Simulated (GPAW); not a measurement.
A run of GPAW 26.7.0:

Contents of run.py:

```python
from ase.calculators.mixing import SumCalculator
from ase.filters import FrechetCellFilter
from ase.io import read, write
from ase.optimize import FIRE
from dftd3.ase import DFTD3
from gpaw import GPAW, PW, setup_paths

setup_paths.insert(0, '.')

atoms = read('GaAs.cif')

calc = GPAW(mode=PW(600),
            xc='PBEsol',
            kpts={'size': (6, 6, 3), 'gamma': True},
            occupations={'name': 'fermi-dirac', 'width': 0.05},
            nbands=18,
            convergence={'density': 1e-05, 'energy': 1e-05},
            maxiter=150,
            txt='gpaw.txt')
atoms.calc = SumCalculator([calc, DFTD3(method='pbesol', damping='d3bj')])
opt = FIRE(FrechetCellFilter(atoms), trajectory='relax.traj', logfile='-')
done = opt.run(fmax=0.02, steps=40)
calc.write('gs.gpw')
write('result.traj', atoms)
print('Converged:', done)
print('Cell:', atoms.cell.cellpar().round(4))
print('Volume:', round(atoms.get_volume(), 4))
print(atoms.get_scaled_positions().round(5))
```

The input GaAs.cif:

```cif
data_GaAs
_cell_length_a 3.99359044
_cell_length_b 3.99359044
_cell_length_c 6.58610919
_cell_angle_alpha 90.00000000
_cell_angle_beta 90.00000000
_cell_angle_gamma 120.00000000
_space_group_name_H-M_alt 'P6_3mc'
_space_group_name_Hall 'P 6c -2c'
_space_group_IT_number 186
loop_
_space_group_symop_operation_xyz
'x,y,z'
'x-y,x,z+1/2'
'-y,x-y,z'
'-x,-y,z+1/2'
'-x+y,-x,z'
'y,-x+y,z+1/2'
'y,x,z+1/2'
'x,x-y,z'
'x-y,-y,z+1/2'
'-y,-x,z'
'-x,-x+y,z+1/2'
'-x+y,y,z'
loop_
_atom_site_label
_atom_site_type_symbol
_atom_site_symmetry_multiplicity
_atom_site_Wyckoff_symbol
_atom_site_fract_x
_atom_site_fract_y
_atom_site_fract_z
_atom_site_occupancy
As1 As 2 b 0.6666666667 0.3333333333 0.8740159000 1
Ga1 Ga 2 b 0.6666666667 0.3333333333 0.4999841000 1
```

Potentials or basis: PAW data sets generated in the run's folder for this functional, pw.

Command:

```bash
$ gpaw-setup -f PBEsol As Ga
$ OMP_NUM_THREADS=1 python run.py
```

Hardware: 1 thread of Arm Neoverse V1, with other jobs on the host.

Problem. How long does it take, and how much memory?

Solution. It took 82 s on 1 thread of Arm Neoverse V1 (shared host), peak memory 0.22 GiB. Counts: scf iterations 45, plane waves 3051, bands 18, k points 17, ion steps 6.
